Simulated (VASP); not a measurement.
# CuO (Tenorite) (C2/c) in VASP: a series of runs

Aim: see how the results for CuO (Tenorite) move with the level of theory and the settings. Levels: revPBE, PBE, PBEsol+D4. Tasks: single point.

Program: VASP 6.6.1. These are calculated values, not measurements. Logs are shortened: lines on timing, memory, paths and dates and some standing lists are left out, and cuts for length are marked.

### Step 1. Starting point

The structure is monoclinic, space group C2/c (No. 15). Conventional cell: a = 4.588 Å, b = 3.353 Å, c = 5.024 Å, α = 90.00°, β = 99.54°, γ = 90.00°. Around Cu (site symmetry -1) lie 4 O at 1.91 to 1.92 Å. O (site symmetry 2) has 4 Cu at 1.91 to 1.92 Å as nearest neighbours.

### Step 2. Single point, revPBE

Contents of INCAR:

```
SYSTEM = CuO
PREC = Accurate ; ENCUT = 520
EDIFF = 1E-6 ; ISMEAR = -1
SIGMA = 0.05 ; LREAL = .FALSE.
LASPH = .TRUE. ; NELM = 80
ALGO = Normal ; ISIF = 2
LWAVE = .FALSE. ; LCHARG = .FALSE.
GGA = RE ; NBANDS = 25
```

Contents of KPOINTS:

```
Automatic mesh
0
G
  10 10 5
  0 0 0
```

Contents of POSCAR:

```
CuO
1.0
    2.2940437287     -1.6763657078      0.0000000000
    2.2940437287      1.6763657078      0.0000000000
   -0.8326750593      0.0000000000      4.9546185987
Cu O
2 2
Direct
    0.5000000000      0.0000000000      0.5000000000
    0.0000000000      0.5000000000      0.0000000000
    0.4184000000      0.5816000000      0.7500000000
    0.5816000000      0.4184000000      0.2500000000
```

Potentials or basis: VASP PAW PBE potentials, release 64 (Cu, O).

Launch:

```
cat potpaw_PBE.64/Cu/POTCAR potpaw_PBE.64/O/POTCAR > POTCAR
mpirun -np 1 vasp_std > vasp.out
```

OUTCAR:

```text
SYSTEM = CuO
   PREC = Accurate
   ENCUT = 520
   EDIFF = 1E-6
   ISMEAR = -1
   LREAL = .FALSE.
   LASPH = .TRUE.
   NELM = 80
   ISIF = 2
   GGA = RE

 ion  position               nearest neighbor table
   1  0.500  0.000  0.500-   3 1.91   4 1.91   4 1.92   3 1.92
   2  0.000  0.500  0.000-   4 1.91   3 1.91   4 1.92   3 1.92
   3  0.418  0.582  0.750-   2 1.91   1 1.91   2 1.92   1 1.92
   4  0.582  0.418  0.250-   1 1.91   2 1.91   2 1.92   1 1.92

  LATTYP: Found a base centered monoclinic cell.
 ALAT       =     4.5880874574
 B/A-ratio  =     0.7307470589
 C/A-ratio  =     1.0950317057
 COS(beta)  =    -0.1657361228

  Lattice vectors:

 A1 = (   2.2940437287,  -1.6763657078,   0.0000000000)
 A2 = (   2.2940437287,   1.6763657078,   0.0000000000)
 A3 = (  -0.8326750593,   0.0000000000,   4.9546185987)

Analysis of symmetry for initial positions (statically):
=====================================================================
 Subroutine PRICEL returns:
 Original cell was already a primitive cell.

 Routine SETGRP: Setting up the symmetry group for a
 base centered monoclinic supercell.

 Subroutine GETGRP returns: Found  4 space group operations
 (whereof  2 operations were pure point group operations)
 out of a pool of  4 trial point group operations.

The static configuration has the point symmetry S_2 .
 The point group associated with its full space group is C_2h.

Analysis of symmetry for dynamics (positions and initial velocities):
=====================================================================
 Subroutine PRICEL returns:
 Original cell was already a primitive cell.

 Routine SETGRP: Setting up the symmetry group for a
 base centered monoclinic supercell.

 Subroutine GETGRP returns: Found  4 space group operations
 (whereof  2 operations were pure point group operations)
 out of a pool of  4 trial point group operations.

The dynamic configuration has the point symmetry S_2 .
 The point group associated with its full space group is C_2h.

 Subroutine INISYM returns: Found  4 space group operations
 (whereof  2 operations are pure point group operations),
 and found     1 'primitive' translations

----------------------------------------------------------------------------------------

                                     Primitive cell

  volume of cell :      38.1075

  direct lattice vectors                    reciprocal lattice vectors
     2.294043729 -1.676365708  0.000000000     0.217955741 -0.298264274  0.036629723
     2.294043729  1.676365708  0.000000000     0.217955741  0.298264274  0.036629723
    -0.832675059  0.000000000  4.954618599     0.000000000  0.000000000  0.201831883

  length of vectors
     2.841274118  2.841274118  5.024101234     0.371225024  0.371225024  0.201831883

  position of ions in fractional coordinates (direct lattice)
     0.500000000  0.000000000  0.500000000
     0.000000000  0.500000000  0.000000000
     0.418400000  0.581600000  0.750000000
     0.581600000  0.418400000  0.250000000

  ion indices of the primitive-cell ions
   primitive index   ion index
                 1           1
                 2           2
                 3           3
                 4           4

----------------------------------------------------------------------------------------

 KPOINTS: Automatic mesh

Automatic generation of k-mesh.
 Grid dimensions read from file:
 generate k-points for:   10   10    5

 Generating k-lattice:

  Cartesian coordinates                     Fractional coordinates (reciprocal lattice)
     0.021795574 -0.029826427  0.003662972     0.100000000  0.000000000  0.000000000
     0.021795574  0.029826427  0.003662972     0.000000000  0.100000000  0.000000000
     0.000000000  0.000000000  0.040366377     0.000000000  0.000000000  0.200000000

  Length of vectors
     0.037122502  0.037122502  0.040366377

  Shift w.r.t. Gamma in fractional coordinates (k-lattice)
     0.000000000  0.000000000  0.000000000

 Subroutine IBZKPT returns following result:
 ===========================================

 Found    141 irreducible k-points:

 Following reciprocal coordinates:
            Coordinates               Weight
  0.000000  0.000000  0.000000      1.000000
  0.100000  0.000000 -0.000000      4.000000
  0.200000  0.000000 -0.000000      4.000000
  0.300000  0.000000 -0.000000      4.000000
  0.400000  0.000000  0.000000      4.000000
  0.500000 -0.000000 -0.000000      2.000000
[... 16 lines left out ...]
  0.300000  0.300000 -0.000000      2.000000
  0.400000  0.300000  0.000000      4.000000
 [... further k-points ...]
   k-points           NKPTS =    141   k-points in BZ     NKDIM =    141   number of bands    NBANDS=     25
   number of dos      NEDOS =    301   number of ions     NIONS =      4
   total plane-waves  NPLWV =  23040
   dimension x,y,z NGX =    24 NGY =   24 NGZ =   40
   dimension x,y,z NGXF=    48 NGYF=   48 NGZF=   80
   ions per type =               2   2
   NGX,Y,Z   is equivalent  to a cutoff of  14.04, 14.04, 13.24 a.u.
   NGXF,Y,Z  is equivalent  to a cutoff of  28.09, 28.09, 26.47 a.u.
 SYSTEM =  CuO
   PREC   = accura    normal or accurate (medium, high low for compatibility)
   ISTART =      0    job   : 0-new  1-cont  2-samecut
   ICHARG =      2    charge: 1-file 2-atom 10-const
   ISPIN  =      1    spin polarized calculation?
   LNONCOLLINEAR =      F non collinear calculations
   LSORBIT =      F    spin-orbit coupling
   LASPH  =      T    aspherical Exc in radial PAW
   ENCUT  =  520.0 eV  38.22 Ry    6.18 a.u.   5.28  5.28  9.34*2*pi/ulx,y,z
   NELM   =     80;   NELMIN=  2; NELMDL= -5     # of ELM steps
   EDIFF  = 0.1E-05   stopping-criterion for ELM
   LREAL  =      F    real-space projection
   EDIFFG = 0.1E-04   stopping-criterion for IOM
   NSW    =      0    number of steps for IOM
   IBRION =     -1    ionic relax: 0-MD 1-quasi-New 2-CG
   NFREE  =      0    steps in history (QN), initial steepest desc. (CG)
   ISIF   =      2    stress and relaxation
   ISYM   =      2    0-nonsym 1-usesym 2-fastsym
   POTIM  = 0.5000    time-step for ionic-motion
   TEBEG  =    0.0;   TEEND  =   0.0 temperature during run
   PSTRESS=    0.0 pullay stress
   NELECT =      34.0000    total number of electrons
   NUPDOWN=      -1.0000    fix difference up-down
   EMIN   =  10.00;   EMAX   =-10.00  energy-range for DOS
   EFERMI =   0.00;   METHOD = LEGACY
   ISMEAR =    -1;   SIGMA  =   0.05  broadening in eV -4-tet -1-fermi 0-gaus
   EFERMI_NEDOS =   21; number of points for ismear=-14 and -15
   IALGO  =     38    algorithm
   IMIX   =      4    mixing-type and parameters
     AMIX     =   0.40;   BMIX     =  1.00
     AMIX_MAG =   1.60;   BMIX_MAG =  1.00
  volume/ion in A,a.u.               =       9.53        64.29
  Fermi-wavevector in a.u.,A,eV,Ry     =   1.576029  2.978263 33.795074  2.483868
  Thomas-Fermi vector in A             =   2.676924
   LORBIT       =      0    0 simple, 1 ext, 2 COOP (PROOUT), +10 PAW based schemes
   GGA     = RE    functional components
   LHFCALC =     F    Hartree Fock is set to
   AEXX    =    0.0000 exact exchange contribution
   IVDW    =     0    specifies the selected vdW correction
   LEPSILON=     F    determine dielectric tensor
   LRPA    =     F    only Hartree local field effects (RPA)
 non-spin polarized calculation
  energy-cutoff  :      520.00
  volume of cell :       38.11
 maximum number of plane-waves:      1039
 NGX is ok and might be reduce to    24
   NGX = 11   NGY = 11   NGZ = 19

 number of electron      33.9999992 magnetization

 Free energy of the ion-electron system (eV)
  ---------------------------------------------------
  ext. energy  EPLUGINS =         0.00000000
  ---------------------------------------------------
  free energy    TOTEN  =       -17.76096727 eV

  energy without entropy =      -17.74251926  energy(sigma->0) =      -17.75174327

 E-fermi :   6.7295     XC(G=0): -12.1272

 val. band max:        6.7079246536   @ k =   0.4000   0.0000   0.0000
 cond. band min:       6.7326768632   @ k =  -0.1000   0.0000   0.4000
 fundamental gap:      0.0247522096
 Fermi energy:         6.7294824031

 k-point     1 :       0.0000    0.0000    0.0000
  band No.  band energies     occupation
      1     -13.8944      2.00000
      2     -12.4044      2.00000
      3      -2.0667      2.00000
      4       0.6801      2.00000
      5       1.0929      2.00000
      6       3.0908      2.00000
[... 17 lines left out ...]
     24      23.4274      0.00000
     25      23.7868      0.00000

 k-point     2 :       0.1000    0.0000   -0.0000
  band No.  band energies     occupation
      1     -13.8190      2.00000
      2     -12.3815      2.00000
      3      -1.9503      2.00000
      4       0.6616      2.00000
      5       1.0615      2.00000
      6       2.2587      2.00000
[... 17 lines left out ...]
     24      23.0988      0.00000
     25      24.2092      0.00000

 k-point     3 :       0.2000    0.0000   -0.0000
  band No.  band energies     occupation
      1     -13.6137      2.00000
      2     -12.3204      2.00000
      3      -1.6383      2.00000
      4       0.5895      2.00000
      5       0.9158      2.00000
      6       1.1874      2.00000
[... 17 lines left out ...]
     24      22.1886      0.00000
     25      23.7329      0.00000

 k-point     4 :       0.3000    0.0000   -0.0000
  band No.  band energies     occupation
      1     -13.3417      2.00000
      2     -12.2434      2.00000
      3      -1.2436      2.00000
      4      -0.0609      2.00000
      5       0.5013      2.00000
      6       1.0723      2.00000
[... 17 lines left out ...]
     24      21.0760      0.00000
     25      23.2977      0.00000
[... 477 lines left out ...]
 k-point    22 :      -0.2000    0.2000    0.0000
  band No.  band energies     occupation
      1     -13.2790      2.00000
      2     -12.2142      2.00000
      3      -1.1416      2.00000
      4       0.4435      2.00000
      5       0.4826      2.00000
      6       0.8097      2.00000
[... 17 lines left out ...]
     24      20.9694      0.00000
     25      21.3375      0.00000

 k-point    23 :       0.3000    0.3000   -0.0000
  band No.  band energies     occupation
      1     -13.0042      2.00000
      2     -12.1973      2.00000
      3      -0.6390      2.00000
      4      -0.1125      2.00000
      5       0.9122      2.00000
      6       0.9317      2.00000
[... 17 lines left out ...]
     24      21.8099      0.00000
     25      22.0627      0.00000

 k-point    24 :       0.4000    0.3000    0.0000
  band No.  band energies     occupation
      1     -12.7907      2.00000
      2     -12.1477      2.00000
      3      -0.6484      2.00000
      4      -0.3316      2.00000
      5       0.6761      2.00000
      6       0.9149      2.00000
[... 17 lines left out ...]
     24      20.6125      0.00000
     25      21.5593      0.00000

 [... further k-points ...]

------------------------ aborting loop because EDIFF is reached ----------------------------------------

  FORCE on cell =-STRESS in cart. coord.  units (eV):
  Direction    XX          YY          ZZ          XY          YZ          ZX
  --------------------------------------------------------------------------------------
  -------------------------------------------------------------------------------------
  Total        5.9841967      5.1297070      6.3152183      0.0000000      0.0000000     -0.7993851
  in kB      251.5971734    215.6713499    265.5145143      0.0000000      0.0000000    -33.6090283
  external PRESSURE =     244.2610125 kB  Pullay stress =       0.0000000 kB

 VOLUME and BASIS-vectors are now :
 -----------------------------------------------------------------------------
  energy-cutoff  :      520.00
  volume of cell :       38.11
      direct lattice vectors                 reciprocal lattice vectors
     2.294043729 -1.676365708  0.000000000     0.217955741 -0.298264274  0.036629723
     2.294043729  1.676365708  0.000000000     0.217955741  0.298264274  0.036629723
    -0.832675059  0.000000000  4.954618599     0.000000000  0.000000000  0.201831883

 POSITION                                       TOTAL-FORCE (eV/Angst)
 -----------------------------------------------------------------------------------
      0.73068     -0.83818      2.47731        -0.000000     -0.000000      0.000000
      1.14702      0.83818      0.00000        -0.000000      0.000000      0.000000
      1.66954      0.27358      3.71596         0.000000      0.055221      0.000000
      2.08587     -0.27358      1.23865        -0.000000     -0.055221      0.000000
 -----------------------------------------------------------------------------------
    total drift:                                0.000000      0.000000     -0.000000

  FREE ENERGIE OF THE ION-ELECTRON SYSTEM (eV)
  ---------------------------------------------------
  free  energy   TOTEN  =       -17.7609672748 eV

  energy  without entropy=      -17.7425192566  energy(sigma->0) =      -17.75174327
```

Run time: 68 s. Hardware: 1 thread of AMD EPYC 9R45 (Zen 5), shared host; peak memory 0.21 GiB.

Results:

- Free energy: -17.7610 eV
- Pressure: 24.4 GPa
- Largest force: 0.055 eV/Å
- Band gap on the k mesh: none (metal or under the smearing width)

Forces in eV/Å, atoms in the order of the input:
```
Cu   0.000  0.000  0.000
Cu   0.000  0.000  0.000
O    0.000  0.055  0.000
O    0.000 -0.055  0.000
```

Levels at points of the mesh, in eV from the Fermi level:
```tsv
k point	band 14	band 15	band 16	band 17	band 18	band 19	band 20	band 21
(0.00, 0.00, 0.00)	-2.44	-2.37	-1.81	0.21	1.00	1.97	6.14	8.59
(0.50, 0.00, 0.00)	-1.77	-1.67	-1.55	0.01	0.25	4.91	6.63	7.29
(0.50, 0.50, 0.00)	-2.33	-1.73	-1.34	-0.72	1.14	3.22	7.42	8.67
```

Caveat: so large a pressure means that the cell lies far from this level's equilibrium, or that cutoff or potentials fall short; the potentials were made for another functional, which shifts forces and pressure; the run has no spin polarisation; semilocal functionals often make such compounds metallic where correlation or magnetic order opens a gap, which also shifts bond lengths.

### Step 3. Single point, PBE

This run uses another cell than the first one, of 10.34 Å³/atom, 1.085 times its volume.

Contents of INCAR:

```
  PREC = Accurate
  ENCUT = 520
  EDIFF = 1E-6
  ISMEAR = -1
  SIGMA = 0.05
  LREAL = F
  LASPH = T
  NELM = 100
  ALGO = Normal
  ISIF = 2
  LWAVE = F
  LCHARG = T
  GGA = PE
  LELF = T
  LVHAR = T
  NBANDS = 25
```

Contents of KPOINTS:

```
Automatic mesh
0
Gamma
  10 10 5
```

Contents of POSCAR:

```
CuO
1.0
    2.3573593924     -1.7226334429      0.0000000000
    2.3573593924      1.7226334429      0.0000000000
   -0.8556569116      0.0000000000      5.0913661947
Cu O
2 2
Direct
    0.5000000000      0.0000000000      0.5000000000
    0.0000000000      0.5000000000      0.0000000000
    0.4184000000      0.5816000000      0.7500000000
    0.5816000000      0.4184000000      0.2500000000
```

Potentials or basis: VASP PAW PBE potentials, release 64 (Cu, O).

Launch:

```
cat potpaw_PBE.64/Cu/POTCAR potpaw_PBE.64/O/POTCAR > POTCAR
mpirun -np 1 vasp_std > vasp.out
```

OUTCAR:

```text
PREC = Accurate
   ENCUT = 520
   EDIFF = 1E-6
   ISMEAR = -1
   LREAL = F
   LASPH = T
   NELM = 100
   ISIF = 2
   GGA = PE

 ion  position               nearest neighbor table
   1  0.500  0.000  0.500-   3 1.96   4 1.96   4 1.97   3 1.97
   2  0.000  0.500  0.000-   4 1.96   3 1.96   4 1.97   3 1.97
   3  0.418  0.582  0.750-   2 1.96   1 1.96   2 1.97   1 1.97
   4  0.582  0.418  0.250-   1 1.96   2 1.96   2 1.97   1 1.97

  LATTYP: Found a base centered monoclinic cell.
[... 875 lines left out ...]
  FORCE on cell =-STRESS in cart. coord.  units (eV):
  Direction    XX          YY          ZZ          XY          YZ          ZX
  --------------------------------------------------------------------------------------
  -------------------------------------------------------------------------------------
  Total        0.6617085      1.1565919      0.3906808      0.0000000      0.0000000     -0.1916522
  in kB       25.6385987     44.8133807     15.1373429      0.0000000      0.0000000     -7.4257693
  external PRESSURE =      28.5297741 kB  Pullay stress =       0.0000000 kB

 VOLUME and BASIS-vectors are now :
 -----------------------------------------------------------------------------
  energy-cutoff  :      520.00
  volume of cell :       41.35
      direct lattice vectors                 reciprocal lattice vectors
     2.357359392 -1.722633443  0.000000000     0.212101728 -0.290253276  0.035645896
     2.357359392  1.722633443  0.000000000     0.212101728  0.290253276  0.035645896
    -0.855656912  0.000000000  5.091366195     0.000000000  0.000000000  0.196410936

 POSITION                                       TOTAL-FORCE (eV/Angst)
 -----------------------------------------------------------------------------------
      0.75085     -0.86132      2.54568         0.000000      0.000000      0.000000
      1.17868      0.86132      0.00000         0.000000     -0.000000      0.000000
      1.71562      0.28113      3.81852         0.000000     -0.280328      0.000000
      2.14345     -0.28113      1.27284        -0.000000      0.280328      0.000000
 -----------------------------------------------------------------------------------
    total drift:                                0.000000     -0.000000     -0.000000

  FREE ENERGIE OF THE ION-ELECTRON SYSTEM (eV)
  ---------------------------------------------------
  free  energy   TOTEN  =       -19.5555415445 eV

  energy  without entropy=      -19.5359591336  energy(sigma->0) =      -19.54575034
```

OSZICAR:

```text
N       E                     dE             d eps       ncg     rms          rms(c)
DAV:   1     0.295973928264E+03    0.29597E+03   -0.16374E+04  7450   0.216E+03
DAV:   2     0.111448206952E+02   -0.28483E+03   -0.26208E+03  7228   0.396E+02
DAV:   3    -0.244782721630E+02   -0.35623E+02   -0.33620E+02  8735   0.155E+02
DAV:   4    -0.256742199835E+02   -0.11959E+01   -0.11901E+01  8594   0.305E+01
DAV:   5    -0.256975062667E+02   -0.23286E-01   -0.23274E-01  9205   0.379E+00    0.174E+01
DAV:   6    -0.231440212995E+02    0.25535E+01   -0.35665E+01 10083   0.150E+02    0.136E+01
DAV:   7    -0.194892290212E+02    0.36548E+01   -0.10015E+01  8535   0.115E+02    0.259E+00
DAV:   8    -0.195901454992E+02   -0.10092E+00   -0.15437E+00  7479   0.854E+00    0.161E+00
DAV:   9    -0.195596658532E+02    0.30480E-01   -0.59164E-02 11978   0.623E+00    0.490E-01
DAV:  10    -0.195560058414E+02    0.36600E-02   -0.12713E-02 10502   0.178E+00    0.321E-01
DAV:  11    -0.195554881970E+02    0.51764E-03   -0.59894E-03 10679   0.694E-01    0.508E-02
DAV:  12    -0.195555046016E+02   -0.16405E-04   -0.27904E-04  8914   0.186E-01    0.278E-02
DAV:  13    -0.195555434892E+02   -0.38888E-04   -0.51150E-05 10766   0.830E-02    0.111E-02
DAV:  14    -0.195555416251E+02    0.18642E-05   -0.92028E-07  6296   0.366E-02    0.577E-03
DAV:  15    -0.195555415445E+02    0.80524E-07   -0.30513E-06  6521   0.167E-02
   1 F= -.19555542E+02 E0= -.19545750E+02  d E =-.195824E-01
```

It took 70 s on 1 thread of AMD EPYC 9R45 (Zen 5), shared host; peak memory 0.22 GiB.

Results:

```
Free energy            : -19.5555 eV
Pressure               : 2.9 GPa
Largest force          : 0.280 eV/Å
Band gap on the k mesh : none (metal or under the smearing width)
```

Forces in eV/Å, atoms in the order of the input:
```
Cu   0.000  0.000  0.000
Cu   0.000  0.000  0.000
O    0.000 -0.280  0.000
O    0.000  0.280  0.000
```

Stress tensor (GPa, compression positive):
```
 2.56  0.00 -0.74
 0.00  4.48  0.00
-0.74  0.00  1.51
```

Levels at points of the mesh, in eV from the Fermi level:
| k point | band 13 | band 14 | band 15 | band 16 | band 17 | band 18 | band 19 | band 20 | band 21 | band 22 |
| --- | --- | --- | --- | --- | --- | --- | --- | --- | --- | --- |
| (0.00, 0.00, 0.00) | -2.33 | -2.17 | -2.11 | -1.63 | 0.21 | 0.92 | 1.66 | 6.03 | 8.06 | 13.31 |
| (0.50, 0.00, 0.00) | -2.01 | -1.57 | -1.47 | -1.39 | 0.00 | 0.26 | 4.89 | 6.25 | 6.88 | 11.03 |
| (0.50, 0.50, 0.00) | -2.09 | -2.08 | -1.65 | -1.20 | -0.64 | 1.05 | 3.42 | 7.04 | 8.50 | 9.89 |

Caveat: the run has no spin polarisation; semilocal functionals often make such compounds metallic where correlation or magnetic order opens a gap, which also shifts bond lengths. With open d or f shells a metallic result of PBE can be an artefact of self-interaction; +U or a hybrid may open a gap.

(Continued in part 2 of 2.)
